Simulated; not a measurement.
The cell is a 7-atom cell of RhSi3P3 (P1) from a materials database; cell and atoms were relaxed with r2SCAN. Space group P1 (No. 1), triclinic; conventional cell a = 4.895 Å, b = 4.915 Å, c = 5.513 Å, α = 108.9°, β = 108.3°, γ = 95.0°, 16.65 Å³ an atom. Si has 1 P at 2.29 Å and 2 Si at 2.34 Å and 1 Rh at 2.45 Å; Si has 2 P at 2.27–2.31 Å and 1 Si at 2.34 Å and 1 Rh at 2.43 Å; Si has 2 P at 2.26–2.27 Å and 1 Si at 2.34 Å and 1 Rh at 2.36 Å; P has 1 P at 2.23 Å and 2 Si at 2.27–2.31 Å and 1 Rh at 2.38 Å; P has 2 P at 2.21–2.23 Å and 1 Si at 2.29 Å and 1 Rh at 2.37 Å; P has 1 P at 2.21 Å and 2 Si at 2.26–2.27 Å and 1 Rh at 2.43 Å; Rh has 3 Si at 2.36–2.45 Å and 3 P at 2.37–2.43 Å.

```cif
data_structure
_symmetry_space_group_name_H-M 'P1'
_symmetry_Int_Tables_number 1
_cell_length_a 4.8951
_cell_length_b 4.9148
_cell_length_c 5.5133
_cell_angle_alpha 108.878
_cell_angle_beta 108.258
_cell_angle_gamma 94.956
_cell_volume 116.56
loop_
_atom_site_label
_atom_site_type_symbol
_atom_site_symmetry_multiplicity
_atom_site_Wyckoff_symbol
_atom_site_fract_x
_atom_site_fract_y
_atom_site_fract_z
_atom_site_occupancy
Si1 Si 1 a 0.58526 0.60141 0.36378 1
Si2 Si 1 a 0.40412 0.41009 0.63345 1
Si3 Si 1 a 0.71217 0.15918 0.15880 1
P1 P 1 a 0.83968 0.29241 0.84467 1
P2 P 1 a 0.15068 0.70892 0.14789 1
P3 P 1 a 0.29268 0.83966 0.85194 1
Rh1 Rh 1 a 0.00100 0.00272 0.49947 1
```

3 runs of a PAW code on this cell differ in the functional (and in the settings that go with it). Levels are in eV from each run's valence top; v1 is the last filled band, c1 the first empty one.

Run A, mean stress -1.6 GPa (compression positive):
```
point     v4     v3     v2     v1    c1    c2
    Γ  -3.32  -2.42  -1.88  -1.30  1.96  2.28
    X  -2.68  -2.09  -1.42  -0.98  1.30  1.81
    Y  -2.44  -2.32  -1.52  -0.62  1.51  1.67
    Z  -2.07  -1.88  -1.46  -0.65  1.48  1.63
```

Run B, mean stress 0.0 GPa (compression positive):
```
point     v4     v3     v2     v1    c1    c2
    Γ  -3.09  -2.22  -1.58  -1.03  1.63  2.00
    X  -2.29  -1.78  -1.35  -0.91  0.92  1.41
    Y  -2.28  -1.91  -1.45  -0.55  1.12  1.33
    Z  -1.95  -1.74  -1.37  -0.64  1.12  1.31
```

Run C, mean stress -1.8 GPa (compression positive):
```
point     v4     v3     v2     v1    c1    c2
    Γ  -3.40  -2.48  -1.95  -1.36  2.61  2.94
    X  -2.76  -2.15  -1.45  -1.00  1.93  2.45
    Y  -2.50  -2.39  -1.55  -0.64  2.14  2.29
    Z  -2.11  -1.92  -1.49  -0.65  2.12  2.26
```

**Question.** Match the runs to r2SCAN, HSE06, PBE0.

**Answer.** A is HSE06, B is r2SCAN, C is PBE0. In order of the gap: r2SCAN 0.91, HSE06 1.28, PBE0 1.90 eV. The stress vanishes for r2SCAN, which relaxed the cell.

The values are computed, spin-unpolarised, and not measurements.

Spin-orbit coupling is left out.

The program warns that its thresholds are loose for a hybrid's stress.

The meshes of the hybrids are coarse, so their gaps aren't converged to the digits shown.

Wall-clock times with 7 atoms in the input: PBE band structure, 15 s; r2SCAN single point, 28 s; PBE relaxation, 55 s; r2SCAN relaxation, 1.8 min; HSE06 single point, 2.5 min; PBE0 single point, 2.8 min. They ran on 4 threads of Arm Neoverse V1. Launch command: `dft run input.yaml --threads 4 --pin off --max-ram 5529MiB --backend cpu --events-out ev --progress --plain --runs-dir out`. This isn't a like-for-like benchmark. The hosts were shared with other jobs. The program was a development build.
